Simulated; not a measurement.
Ti$_{2}$O$_{3}$: random displacements

Computed with an electronic-structure code, DFT PBEsol, scalar-relativistic, plane waves, PAW. Settings: plane waves to 420 eV, k-mesh 12×12×12 (Γ-centred), Gaussian smearing 0.15 eV. No spin polarisation. Energies are free energies at this smearing, counted from the undisturbed cell; pressure is positive in compression.

The starting cell (relaxed at this level):

```xyz
10
Lattice="2.5198 1.4548 4.6251 -2.5198 1.4548 4.6251 0.0000 -2.9096 4.6251" Properties=species:S:1:pos:R:3 pbc="T T T"
Ti    0.0000    0.0000   11.7302
Ti    0.0000    0.0000    9.0828
Ti    0.0000    0.0000    2.1451
Ti    0.0000    0.0000    4.7925
O    -0.9486   -1.4548    5.7814
O     1.7342   -0.0941    5.7814
O    -0.7856    1.5489    5.7814
O     0.9486    1.4548    8.0939
O    -1.7342    0.0941    8.0939
O     0.7856   -1.5489    8.0939
```

The atoms are displaced (Å, in the unstrained cell):

```csv
atom,ux,uy,uz
Ti1,-0.639,-0.136,0.071
Ti2,0.284,0.023,0.098
Ti3,-0.309,-0.398,-0.117
Ti4,-0.421,0.170,0.096
O5,0.157,-0.084,0.125
O6,0.132,0.104,0.295
O7,-0.051,0.177,-0.242
O8,0.265,-0.137,-0.373
O9,0.654,0.313,-0.196
O10,-0.072,-0.032,0.243
```

Strain (Voigt, engineering shear): (0.0644, -0.0078, -0.0496, 0.0092, 0.0790, -0.0249).

(1) What are the energy change, the stress and the forces?

Answers

(1) ΔE = 2125.8 meV/atom; stress (xx, yy, zz, yz, xz, xy; compression positive) (51.46, 109.74, 77.43, 49.41, -31.77, 25.33) GPa.
| atom | Fx (eV/Å) | Fy | Fz |
| --- | --- | --- | --- |
| Ti1 | 7.97 | -4.27 | -1.70 |
| Ti2 | -1.14 | 2.97 | -2.31 |
| Ti3 | 34.24 | 42.35 | 10.37 |
| Ti4 | 1.75 | -4.22 | 0.49 |
| O5 | -1.22 | 1.97 | -2.36 |
| O6 | -17.15 | -44.37 | -26.25 |
| O7 | -2.88 | 1.13 | 2.39 |
| O8 | -16.30 | 4.09 | 15.99 |
| O9 | -0.64 | 0.96 | 0.63 |
| O10 | -4.62 | -0.61 | 2.76 |

Cost: 1 run of about 10 core-minutes, on Arm Neoverse V2 (shared hosts).